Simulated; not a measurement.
# FeI2 (P-3m1): a series of runs

One crystal, FeI2, is run at these levels: PBEsol+U; tasks: relaxation of cell and atoms.

All numbers are computed with an electronic-structure code; they aren't measurements. Logs are shortened: lines on timing, memory, paths and dates and some standing lists are left out, and cuts for length are marked.

### 1 Starting point

It takes space group P-3m1 (No. 164, trigonal). Conventional cell: a = 4.040 Å, b = 4.040 Å, c = 6.750 Å, α = 90.00°, β = 90.00°, γ = 120.00°. I (site symmetry 3m) has 3 Fe at 2.88 Å as nearest neighbours. Around Fe (site symmetry -3m) lie 6 I at 2.88 Å.

### 2 Relaxation of cell and atoms, PBEsol+U, collinear spin, ferromagnetic start

input.yaml reads:

```yaml
crystal:
  lattice:
    - [4.04, 0.0, 0.0]
    - [-2.02, 3.4987426313, 0.0]
    - [0.0, 0.0, 6.75]
  atoms:
    - { symbol: I, position: [0.6666666667, 0.3333333333, 0.75] }
    - { symbol: I, position: [0.3333333333, 0.6666666667, 0.25] }
    - { symbol: Fe, position: [0.0, 0.0, 0.0], spin: 3.0 }
hamiltonian:
  xc: pbesol
  pseudopotentials: { kind: paw }
  hubbard: { sites: [{ species: Fe, l: d, u_eff: 1.0 }] }
magnetization:
  spin_polarized: true
kpoints:
  mp_grid: { grid: [8, 8, 4] }
scf:
  occupations: { method: fermi_dirac, width: 0.05 }
output:
  forces: true
  stress: true
  eigenvalues: true
relax:
  f_tol: 0.01
  max_steps: 40
  cell: { stress_tol: 0.05 }
```

Potentials or basis: built-in PAW.

Run with:

```
$ dft run input.yaml --threads 2 --pin off --max-ram 5632MiB --backend cpu --events-out ev --progress --plain --runs-dir out
```

Standard output:

```text
Warning: RAYON_NUM_THREADS=2 ignored (pool sized by the plan → 2); use --threads N
I: projections on atomic orbitals take those of the free atom [Kr] 4d10 5s2 5p5, of charge +0.00 (hamiltonian.pseudopotentials.projection_atoms); the dataset's partial waves leave at most 9.4e-6 of an orbital's norm unspanned inside its sphere
Fe: projections on atomic orbitals take those of the free atom [Ne] 3s2 3p6 3d6 4s2, of charge +0.00 (hamiltonian.pseudopotentials.projection_atoms); the dataset's partial waves leave at most 1.1e-6 of an orbital's norm unspanned inside its sphere
Engine: dft, x86_64-unknown-linux-gnu
Pseudopotentials: kind: paw
Pseudopotential: I, paw, valence charge 17, recommended cutoff 420 eV (normal), I.paw
Pseudopotential: Fe, paw, valence charge 16, recommended cutoff 420 eV (normal), Fe.paw
Functional definition: PBEsol
  exchange = pbesol_x
  correlation = pbesol_c
Crystal: 3 atoms, lattice volume = 95.411 Å³
Basis set: ecut = 420 eV, 1883 PW (Γ), exchange–correlation on 60×60×96 points (8 copies of the dense FFT grid, shifted against one another)
Bands: 32, of which v1, the nominal top of the filled ones, is band 25 counted from 1 (24 counted from 0)
Symmetry: 12 space group operations
Space group: P-3m1 (ITA 164), of the structure as read, at distance tolerance 4.6e-5 Å
Magnetic group: BNS 164.85 (UNI 1315), of the structure as read, at distance tolerance 4.6e-5 Å
k-points: 35 of 256
Non-local potential: I, projectors of the file, l = 0: 2, l = 1: 2, l = 2: 2, l = 3: 2
Non-local potential: Fe, projectors of the file, l = 0: 3, l = 1: 2, l = 2: 3, l = 3: 1
PAW form: soft (Blöchl's): semilocal exchange-correlation on the pseudo side does not see the compensation charge
PAW frozen core: I, regenerated for the run's functional, and the local potential with it (the file was generated under x = pbe(κ = 0.804, μ = 0.2195149727645171), c = pbe(β = 0.06672455060314922))
PAW frozen core: Fe, regenerated for the run's functional, and the local potential with it (the file was generated under x = pbe(κ = 0.804, μ = 0.2195149727645171), c = pbe(β = 0.06672455060314922))
PAW one-centre angular grid: I, 590 points (default); XC on 64 Gauss nodes
PAW one-centre angular grid: Fe, 590 points (default); XC on 64 Gauss nodes
Initial density: superposition of atomic densities (chi_scale 0.1, normalization cell, long waves kept (reshape's long-wave potential 0.11 eV rms))
Starting moments: Σ|m| = 3 μB on 1 of 3 sites
Initial wavefunctions: pseudopotential atomic-orbital guess
Functional: x = pbesol(κ = 0.804, μ = 0.12345679012345678), c = pbesol(β = 0.046)
SCF iter   1: F=—  HF=-19320.945978 eV  |F-HF|=—  |Δ(HF+E_count)|=         —  Δρ=2.38e-1 (↑5.90e-2 ↓2.38e-1)  dr2=1.20e2  dr2_m=7.60e0  M=0.428 μB ∫|m|=0.567 μB  β_m=0.30  ethr=3.10e-3  ⟨swp⟩=7.5  Hψ=9872  notcnv=0
preconditioner: auto → Kerker (q_TF=auto, 2.450 Å⁻¹)  [metal: Δε(μ)=0.038 eV  Ē_g=9.242 eV  σ=0.050 eV  W_gap=0.19  n_scr=22 (ndim 8)  ℏωp=17.8 eV  f_vac=0.065  D(μ)=2.37/eV (n_scr^D=22)]
spin=Collinear: Kerker preconditioning applied to the charge; magnetization (m = ρ↑ − ρ↓) channel mixes plain (no charge-response kernel on spin).
SCF iter   2: F=—  HF=-19316.034480 eV  |F-HF|=—  |Δ(HF+E_count)|=    4.91e0  Δρ=1.31e-1 (↑4.54e-2 ↓1.31e-1)  dr2=1.76e1  dr2_m=2.22e0  M=4.000 μB ∫|m|=4.007 μB  β_m=1.00  ethr=3.10e-3  ⟨swp⟩=4.2  Hψ=6003  notcnv=0  defer=70
SCF iter   3: F=—  HF=-19312.900547 eV  |F-HF|=—  |Δ(HF+E_count)|=    3.13e0  Δρ=4.19e-2 (↑2.59e-2 ↓4.19e-2)  dr2=2.81e0  dr2_m=6.16e-2  M=4.000 μB ∫|m|=4.013 μB  β_m=1.00  ethr=3.10e-3  ⟨swp⟩=3.8  Hψ=5343  notcnv=0  defer=47
SCF iter   4: F=—  HF=-19312.792397 eV  |F-HF|=—  |Δ(HF+E_count)|=   1.08e-1  Δρ=3.36e-2 (↑9.70e-3 ↓3.36e-2)  dr2=2.63e0  dr2_m=1.66e-1  M=3.679 μB ∫|m|=3.687 μB  β_m=0.30  ethr=3.10e-3  ⟨swp⟩=3.2  Hψ=5177  notcnv=0  defer=70
SCF iter   5: F=—  HF=-19312.752029 eV  |F-HF|=—  |Δ(HF+E_count)|=   4.04e-2  Δρ=9.47e-3 (↑9.47e-3 ↓8.83e-3)  dr2=8.11e-2  dr2_m=6.01e-2  M=4.000 μB ∫|m|=4.010 μB  β_m=1.00  ethr=3.10e-3  ⟨swp⟩=2.6  Hψ=3174  notcnv=0  defer=80
SCF iter   6: F=—  HF=-19312.826708 eV  |F-HF|=—  |Δ(HF+E_count)|=   7.47e-2  Δρ=1.08e-2 (↑5.72e-3 ↓1.08e-2)  dr2=2.95e-1  dr2_m=6.52e-3  M=4.000 μB ∫|m|=4.017 μB  β_m=1.00  ethr=1.62e-4  ⟨swp⟩=3.2  Hψ=4872  notcnv=0  defer=76
SCF iter   7: F=—  HF=-19312.845086 eV  |F-HF|=—  |Δ(HF+E_count)|=   1.84e-2  Δρ=3.25e-3 (↑1.80e-3 ↓3.25e-3)  dr2=6.85e-3  dr2_m=3.62e-3  M=4.000 μB ∫|m|=4.014 μB  β_m=0.30  ethr=1.62e-4  ⟨swp⟩=3.2  Hψ=4491  notcnv=0  defer=70
[... 374 lines left out ...]
Occupation matrices written to <dir>
--- The result so far, ahead of a search for a lower minimum behind the relaxation; the run's own can be another ---
--- Relaxed structure (11 steps of the walk, 11 accepted, 2 SCFs on fresh bases) ---
  F+E_penalty+E_count = -19313.15833758 eV   max|allowed force component| = 1.112e-3 eV/Å   (the final SCF, on the basis selected at the relaxed cell)
  cell:  # Å, volume = 93.5986 Å³
    - [3.9478431949396486, 6.519556270620351e-19, -3.0055571281430136e-18]
    - [-1.9739215974698243, 3.4641548433423943, 0.00508555598877606]
    - [-5.021661043300455e-18, 0.009811382699943524, 6.844048073774626]
  atoms:
    - { symbol: I, position: [0.6683684218917376, 0.3367368437834756, 0.7673365937101596] }
    - { symbol: I, position: [0.3316315781082621, 0.6632631562165242, 0.2326634062898404] }
    - { symbol: Fe, position: [-1.4430074777106696e-34, 3.119291809342022e-34, -5.3540848023975525e-21] }
--- Search for a lower minimum behind the relaxation: the rows below count on from the relaxation's ---
Stability of the state it starts from, as read at its close in the collinear treatment: not read negative (Ritz values of 1 − χ₀K, real part plus size of imaginary part, from 1.0 to 1.0, by its mixing steps under the symmetry group of the SCF that read it); its run was given moments
iter 1 solved again at ethr=5.69e-7 eV; its pass at ethr=3.10e-3 eV (dr2=2.85e-4 eV) is discarded
SCF iter   1: F=—  HF=-19313.158339 eV  |F-HF|=—  |Δ(HF+E_count)|=         —  Δρ=3.62e-7 (↑3.62e-7 ↓3.27e-7)  dr2=2.69e-10  dr2_m=4.36e-11  M=3.999 μB ∫|m|=4.011 μB  β_m=0.30  ethr=5.69e-7  ⟨swp⟩=3.0  Hψ=34890  notcnv=0
eigensolver tolerance schedule: the retry pair's looser diagonalisation over-reported the residual by 1059983.53 of it (diagonalisation noise at an unbounded share of the residual, at the tolerance the schedule requests for it); recorded, not acted on — ethr = c·dr2/N_el stays at c = 1.0e-1
spin=Collinear: Resta preconditioning applied to the charge; magnetization (m = ρ↑ − ρ↓) channel mixes plain (no charge-response kernel on spin).
SCF iter   2: F=—  HF=-19313.158338 eV  |F-HF|=—  |Δ(HF+E_count)|=   1.41e-6  Δρ=1.34e-7 (↑1.12e-7 ↓1.34e-7)  dr2=3.09e-11  dr2_m=6.11e-12  M=3.999 μB ∫|m|=4.011 μB  β_m=0.26  ethr=1.00e-12  ⟨swp⟩=4.9  Hψ=15993  notcnv=0
SCF iter   3: F=-19313.158338 eV  HF=-19313.158338 eV  |F-HF|=1.09e-11  |Δ(HF+E_count)|=  3.64e-12  Δρ=9.98e-8 (↑9.98e-8 ↓8.35e-8)  dr2=1.45e-11  dr2_m=3.26e-12  M=3.999 μB ∫|m|=4.011 μB  ethr=1.00e-12  ⟨swp⟩=1.0  Hψ=10664  notcnv=0
SCF 1 converged in 3 iterations: F = -19313.158338 eV  dr2 = 1.45e-11
a single-point calculation of the run's input, under the relaxation's own `scf.mixing.negative_modes` where the relaxation goes by `scf.lower_state_search: light` itself or types `scf.max_iter`, was made at the relaxed geometry, from the density of the relaxation's final state, in 3 SCF iterations in all. It converged -0.0 meV from the relaxation's final energy, with moments (0.14, 0.14, 3.44 Bohr magnetons, atom by atom), which does not count as lower, and the relaxation's result stands. No further magnetic order was relaxed to its end, and one can end lower (see `relax.adjacent_minimum`).
SCF converged after 7 iterations
Magnetization: 3.9990 μB (26.9995 up, 23.0005 down)
Absolute magnetization: 4.0116 μB (∫|ρ↑−ρ↓|, with the PAW one-centre terms)
Spin contamination: 0.0123 ħ² per cell (⟨S²⟩ above its minimum at these occupations)
Per-site moments (μB) at R_I (Å): [(0.14346041565433393, 1.150715773368143), (0.14346041565433365, 1.1507157733681432), (3.4380465428945293, 1.150715773368143)]
Free energy (F): -19313.158338 eV
Harris-Foulkes:  -19313.158338 eV  (|F-HF|=2.18e-11)
Internal energy: -19313.155816 eV  (E = F + TS)
E sigma→0 (E₀):  -19313.157077 eV
Entropy (-TS):   -0.002522 eV (-0.841 meV/atom)
Fermi energy:    7.665174 eV
--- Per-component energies (eV) ---
  E_band       = -1113.640806
  E_kinetic    = 720.307447
  E_local      = -7694.893020  (includes V_loc(G=0)·N_el)
  E_nonlocal   = 54.404763
  E_hartree    = 3675.981786
[... 17 lines left out ...]
--- Stress (GPa, compression-positive) ---
        0.001614       0.000000      -0.000000
        0.000000       0.005451      -0.003156
       -0.000000      -0.003156       0.010254
  P = ⅓ Tr σ = 0.0058 GPa (0.058 kbar)
--- Band table (eV; the first three rows and the last of 156) ---
  k-point 0 ↑: bands = ["-81.3581", "-48.4511", "-47.0942", "-47.0668", "-37.2920", "-37.2918", "-37.2913", "-37.2910", "-37.2746", "-37.2733", "-37.2716", "-37.2707", "-37.2664", "-37.2657", "-6.0875", "-5.1823", "2.1616", "3.1529", "3.3565", "3.5858", "4.1216", "4.9413", "6.4410", "6.5965", "6.6251", "7.3574", "7.3872", "10.6529", "11.5210", "13.5420", "13.8101", "14.8486"]
  k-point 1 ↑: bands = ["-81.3582", "-48.4511", "-47.0942", "-47.0668", "-37.2920", "-37.2919", "-37.2913", "-37.2910", "-37.2746", "-37.2734", "-37.2716", "-37.2708", "-37.2663", "-37.2657", "-6.0310", "-5.2670", "2.4038", "3.1554", "3.3652", "3.5864", "4.1937", "4.9422", "5.7759", "6.5465", "6.5793", "7.4099", "7.4355", "11.2827", "11.5896", "13.4608", "13.7284", "14.7685"]
  k-point 2 ↑: bands = ["-81.3582", "-48.4511", "-47.0942", "-47.0668", "-37.2920", "-37.2919", "-37.2913", "-37.2910", "-37.2746", "-37.2734", "-37.2715", "-37.2709", "-37.2662", "-37.2658", "-5.9599", "-5.3657", "2.6884", "3.1580", "3.3806", "3.5873", "4.4548", "4.9432", "4.9435", "6.5093", "6.5383", "7.4576", "7.4804", "11.6431", "11.8837", "13.3847", "13.6525", "14.7679"]
  k-point 77 ↓: bands = ["-77.5183", "-44.1313", "-43.6075", "-43.6026", "-37.2590", "-37.2585", "-37.2562", "-37.2560", "-37.2428", "-37.2427", "-37.2411", "-37.2403", "-37.2345", "-37.2343", "-4.9134", "-4.7502", "2.9317", "3.3075", "4.2003", "4.7245", "5.3216", "5.5079", "7.4183", "8.3281", "8.6091", "9.1802", "9.2785", "12.1723", "12.6196", "13.6281", "14.6525", "15.0596"]
--- Relaxed structure (11 steps of the walk, 11 accepted, 2 SCFs on fresh bases) ---
  F+E_penalty+E_count = -19313.15833758 eV   max|allowed force component| = 1.112e-3 eV/Å   (the final SCF, on the basis selected at the relaxed cell)
  cell:  # Å, volume = 93.5986 Å³
    - [3.9478431949396486, 6.519556270620351e-19, -3.0055571281430136e-18]
    - [-1.9739215974698243, 3.4641548433423943, 0.00508555598877606]
    - [-5.021661043300455e-18, 0.009811382699943524, 6.844048073774626]
  atoms:
    - { symbol: I, position: [0.6683684218917376, 0.3367368437834756, 0.7673365937101596] }
    - { symbol: I, position: [0.3316315781082621, 0.6632631562165242, 0.2326634062898404] }
    - { symbol: Fe, position: [-1.4430074777106696e-34, 3.119291809342022e-34, -5.3540848023975525e-21] }
```

Run time: 3.4 min. Hardware: 2 threads of Intel Xeon 6975P-C (Granite Rapids), shared host; peak memory 2 GiB.

What came out:

| Quantity | Value |
| --- | --- |
| Free energy | -19313.1583 eV |
| Relaxed volume | 31.20 Å³/atom |
| Relaxed cell | a = 3.948 Å, b = 3.987 Å, c = 6.844 Å, α = 89.86°, β = 90.00°, γ = 119.68° |
| Space group after relaxing (to 0.05 Å) | C2/m (No. 12) |
| Energy gained by relaxing | 41.2 meV/atom |
| Ionic steps | 14 |
| Pressure after relaxing | 0.0 GPa |
| Band gap on the k mesh | 0.21 eV, indirect (least direct gap 0.34 eV) |
| Net moment | 4.00 μB per cell |
| Absolute moment | 4.01 μB per cell |
| Site moments | I +0.14; Fe +3.44 μB |

The path:
```tsv
step	energy change (eV)	largest force (eV/Å)	volume (Å³)
1	0.0000	0.6589	95.41
2	-0.0401	0.5312	95.15
3	-0.0885	0.0435	93.46
4	-0.0914	0.0166	92.71
5	-0.0919	0.0139	93.25
6	-0.0921	0.0011	93.19
7	-0.0917	0.0012	93.19
8	-0.1217	0.0372	93.19
9	-0.1222	0.0700	94.24
10	-0.1233	0.0100	93.74
11	-0.1233	0.0066	93.74
12	-0.1234	0.0012	93.60
13	-0.1235	0.0012	93.60
14	-0.1235	0.0012	93.60
```

Final structure:
```xyz
3
Lattice="3.9478 0.0000 0.0000 -1.9739 3.4642 0.0051 0.0000 0.0098 6.8440" Properties=species:S:1:pos:R:3 pbc="T T T"
I     1.9739    1.1740    5.2534
I     0.0000    2.2999    1.5957
Fe    0.0000    0.0000    0.0000
```

Levels at points of the mesh, in eV from the valence-band top:
Spin up:
```csv
k point,band 24,band 25,band 26,band 27,band 28,band 29,band 30,band 31
"(0.00, 0.00, 0.00)",-0.95,-0.92,-0.18,-0.15,3.11,3.98,6.00,6.27
"(0.00, 0.00, -0.50)",-1.03,-1.00,-0.08,-0.06,4.10,4.34,5.84,6.11
"(0.00, -0.50, 0.00)",-2.41,-2.38,-0.80,-0.30,2.86,4.47,5.21,6.60
"(0.00, -0.50, -0.50)",-2.38,-2.27,-0.63,-0.52,2.61,4.31,5.06,5.65
"(-0.50, 0.00, 0.00)",-2.50,-2.37,-0.92,-0.35,2.86,4.48,5.28,6.41
"(-0.50, 0.00, -0.50)",-2.37,-2.30,-0.72,-0.57,2.59,4.28,5.03,5.76
```
Spin down:
| k point | band 20 | band 21 | band 22 | band 23 | band 24 | band 25 | band 26 | band 27 |
| --- | --- | --- | --- | --- | --- | --- | --- | --- |
| (0.00, 0.00, 0.00) | -0.93 | -0.77 | -0.73 | -0.41 | 0.39 | 0.75 | 1.69 | 2.28 |
| (0.00, 0.00, -0.50) | -1.97 | -0.85 | -0.82 | -0.41 | 0.39 | 0.82 | 1.78 | 2.36 |
| (0.00, -0.50, 0.00) | -2.26 | -2.22 | -2.17 | -0.14 | 0.21 | 1.01 | 1.70 | 2.04 |
| (0.00, -0.50, -0.50) | -2.26 | -2.17 | -2.08 | -0.14 | 0.21 | 1.01 | 1.55 | 2.31 |
| (-0.50, 0.00, 0.00) | -2.45 | -2.30 | -2.15 | -0.39 | 0.71 | 1.12 | 1.61 | 2.01 |
| (-0.50, 0.00, -0.50) | -2.27 | -2.17 | -2.12 | -0.43 | 0.71 | 1.10 | 1.72 | 2.00 |

Eigenvalues of the final occupation matrices:
```
  site  spin  trace               eigenvalues
site 1     1   4.98  0.99 0.99 1.00 1.00 1.00
site 1     2   1.52  0.05 0.05 0.21 0.26 0.95
```

Caveat: the magnetic or orbital state may not be the lowest; the plane-wave basis is chosen anew once the cell has moved, so the energies of steps on either side of that aren't comparable; spin-orbit coupling is left out, which moves the levels of the heavy elements; this functional lacks dispersion, which binds the layers, so the pressure and a relaxed spacing across them are unreliable; the PAW data sets come from PBE, with cores solved anew for the run's functional, which leaves a small shift of forces and pressure.

(Part 1 of 2 ends here.)
